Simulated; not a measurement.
# LiZn: levels along high-symmetry lines

```
Li Zn
1.0
     0.00000    3.11100    3.11100
     3.11100    0.00000    3.11100
     3.11100    3.11100    0.00000
Li Zn
2 2
Cartesian
  3.1110 3.1110 3.1110
  4.6665 4.6665 4.6665
  0.0000 0.0000 0.0000
  1.5555 1.5555 1.5555
```

Atom numbers follow the list: Li1, Li2, Zn3, Zn4.

The cell is COD entry 1539532, as deposited and not checked against the literature; nothing was relaxed. It is an old determination, and later ones may differ.

These are results of DFT, PBE, all-electron LAPW, scalar-relativistic, not measurements.

Sampling and basis: a Γ-centred 9×9×9 k mesh, Fermi–Dirac smearing of 0.08 eV, basis error target 0.5 meV/atom, no spin polarisation.

Points in fractions of the reciprocal vectors of this cell: Γ (0, 0, 0), X (0.5, 0, 0.5), U (0.625, 0.25, 0.625), K (0.375, 0.375, 0.75), L (0.5, 0.5, 0.5), W (0.5, 0.25, 0.75). The path joins them by straight lines in the order Γ–X–U–K–Γ–L–W–X; legs that retrace an earlier one aren't tabulated. Energies are in eV from the Fermi level.

Question: List the levels at U between -14 and 3 eV.

Answer: -7.30, -7.24, -7.21, -7.10, -6.98, -6.95, -6.91, -6.86, -6.63, -6.59, -4.39, -3.61, -1.85, -0.36, 2.70.

Question: List the levels at X between -14 and 3 eV.

Answer: -7.24 (×2), -7.22 (×2), -6.90 (×2), -6.88 (×2), -6.64 (×2), -4.05 (×2), -0.92 (×2), 2.56 (×2).

Question: List the levels at Γ between -14 and 3 eV.

Answer: -7.55, -7.21 (×3), -7.20 (×2), -6.83 (×3), -6.65 (×2).

Question: What is the band gap?

Answer: none: bands cross the Fermi level, a metal.

Timing: the run behind this (4 atoms in its input) took 38 s on one thread (processor not recorded). The program was a development build.
